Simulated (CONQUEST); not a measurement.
**HfS: single point with AM05**

HfS:

```
Hf S
1.0
     3.38520    0.00000    0.00000
     0.00000    3.42924    0.00000
     0.00000    0.00000    5.86333
Hf S
2 2
Direct
  0.00000 0.00000 0.00000
  0.50000 0.00000 0.50000
  0.00000 0.50000 0.33333
  0.50000 0.50000 0.83333
```

The cell comes from a database or a generator and needn't be the stable form of this composition.

```json
{"Program": "CONQUEST 1.3", "Task": "single point", "Functional": "AM05", "Potentials or basis": "PseudoDojo NC PBEsol, SZP, grid cutoff 100 Ha", "k mesh": "5 × 5 × 3", "Occupations": "fermi-dirac, width 0.05 eV", "Spin": "no spin polarisation", "Solver": "diagonalisation", "SCF tolerance": "1e-06"}
```

- Pressure: -2.1 GPa
- Largest force: 0.018 eV/Å
- Band gap on the k mesh: none (metal or under the smearing width)
- Mulliken charges: Hf +0.46; S -0.46 e

Forces in eV/Å, atoms in the order of the input:
```
Hf   0.000  0.000  0.008
Hf   0.000  0.000  0.008
S    0.000  0.000 -0.018
S    0.000  0.000 -0.018
```

Stress tensor (GPa, compression positive):
```
-1.56  0.00  0.00
 0.00 -2.35  0.00
 0.00  0.00 -2.39
```

Levels at points of the mesh, in eV from the Fermi level:
```
           k point  band 14  band 15  band 16  band 17  band 18  band 19  band 20  band 21  band 22  band 23
(0.00, 0.00, 0.00)    -3.98    -3.74    -3.62    -3.20    -2.60     1.46     2.53     2.54     2.64     3.16
```

It took 14 s on 1 thread of AMD EPYC 9R45 96-Core Processor (Zen 5) (shared host), peak memory 0.49 GiB.

Caveat: the k mesh is coarse (spacing up to 0.37 Å⁻¹), so the values aren't converged; the log labels positions in bohr as Å; the potentials were made for another functional, which shifts forces and pressure; the atomic basis is small; Mulliken charges move with the basis; the box holds several primitive cells, so bands are folded and the points are those of the box's own zone; the basis of atomic orbitals isn't converged, which shifts pressures, moduli and gaps. The run has no spin-orbit coupling, so splittings on Hf are missing.
